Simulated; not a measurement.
A series in volume scale on NbRu

Results calculated with an electronic-structure code, not measured. Periodic Kohn-Sham DFT of a crystal at fixed atoms, scaled to volume_scale times the given cell; pressure positive in compression, energy less spherical unpolarised free atoms, largest_vzz the field gradient of largest size among the nuclei.

The cell before it is scaled or strained (space group P4/mmm, No. 123):
```
CELL_PARAMETERS angstrom
3.00000 0.00000 0.00000
0.00000 3.00000 0.00000
0.00000 0.00000 3.38000
ATOMIC_POSITIONS crystal
Nb 0.00000 0.00000 0.00000
Ru 0.50000 0.50000 0.50000
```

Settings of every row: method all-electron LAPW; functional PBEsol; relativity scalar; k mesh 11x11x10; filling fermi-dirac; smearing width 0.05 eV; basis error target 0.5 meV/atom; nucleus gaussian.

Atom start moment: 0 on all atoms.

```
row  volume scale  V (Å³/atom)  pressure (GPa)  energy less free atoms (eV/atom)
  1          0.94       14.297          23.795                          -10.6284
  2          0.96       14.602          16.724                          -10.6668
  3          0.98       14.906          10.347                          -10.6924
  4          0.99       15.058           7.396                          -10.7008
  5             1        15.21           4.593                          -10.7065
  6          1.01       15.362           1.931                          -10.7096
  7          1.02       15.514          -0.597                          -10.7102
  8          1.04       15.818               ?                                 ?
  9          1.06       16.123          -9.495                          -10.6904
```

Question: what pressure and energy less free atoms should row 8 give?

Worked fit of pressure. Take u = (V_r/V)^(2/3) − 1 with V_r = 15.134 Å³ an atom, which is twice the finite (Eulerian) strain; such expansions in the strain, on which the Birch-Murnaghan equation of state is built, carry the rest volume and the bulk modulus. The shown rows have u = 0.03866, 0.02414, 0.01017, 0.00336, -0.00333, -0.00992, -0.0164, -0.04132. Least squares give pressure = 5.9784 + 419.046 × u + 1080.18 × u² GPa; a straight line predicts inner rows, each left out in turn, worse (root mean square 0.52 against 0.0048 GPa). The rows lie off it by 0.002, 0.000, -0.005, -0.003, -0.002, 0.003, 0.006, -0.003 (root mean square 0.0035 GPa). The pressure vanishes at u = -0.0148, or V = 15.48 Å³ an atom, and there the bulk modulus at fixed shape and fractions is B = −V dP/dV = (2/3)(1 + u) dP/du = 254 GPa. Letting shape and atoms relax would as a rule lower it, by much in layered, chain or molecular crystals. The withheld row has u = -0.02904, so the fit gives 5.9784 + 419.046 × (-0.02904) + 1080.18 × (-0.02904)² = -5.280 GPa.

The calculation gave -5.277 GPa. The fit lies 0.003 GPa (0.009 % of the column's range) below it; its largest miss of a shown row is 0.006 GPa.

Worked fit of energy less free atoms. Take u = (V_r/V)^(2/3) − 1 with V_r = 15.134 Å³ an atom, which is twice the finite (Eulerian) strain; such expansions in the strain, on which the Birch-Murnaghan equation of state is built, carry the rest volume and the bulk modulus. The shown rows have u = 0.03866, 0.02414, 0.01017, 0.00336, -0.00333, -0.00992, -0.0164, -0.04132. Least squares give energy less free atoms = −10.70397 + 0.8508 × u + 28.55 × u² eV/atom; a straight line predicts inner rows, each left out in turn, worse (root mean square 0.014 against 3e-05 eV/atom). All shown rows lie on it to the printed digit. Its lowest point lies at u = -0.0149, or V = 15.48 Å³ an atom, and the curvature there gives the bulk modulus at fixed shape and fractions, B = (4/9)(1 + u)² E″(u)/V = 255 GPa. Letting shape and atoms relax would as a rule lower it, by much in layered, chain or molecular crystals. The withheld row has u = -0.02904, so the fit gives −10.70397 + 0.8508 × (-0.02904) + 28.55 × (-0.02904)² = -10.7046 eV/atom.

The calculation gave -10.7045 eV/atom. The fit lies 0.0001 eV/atom (0.12 % of the column's range) below it, one unit of the last digit.

Run times: 9 timed runs behind this (inputs of 2 atoms) took 25 to 57 s of wall time each (median 34 s), on one thread of Arm Neoverse V1 or Intel Xeon 6975P-C (Granite Rapids). Launch command: `dft run input.yaml --threads 1 --pin off --max-ram 3072MiB --backend cpu --events-out ev --progress --plain --runs-dir out`. The hosts were shared, and the program was a development build.
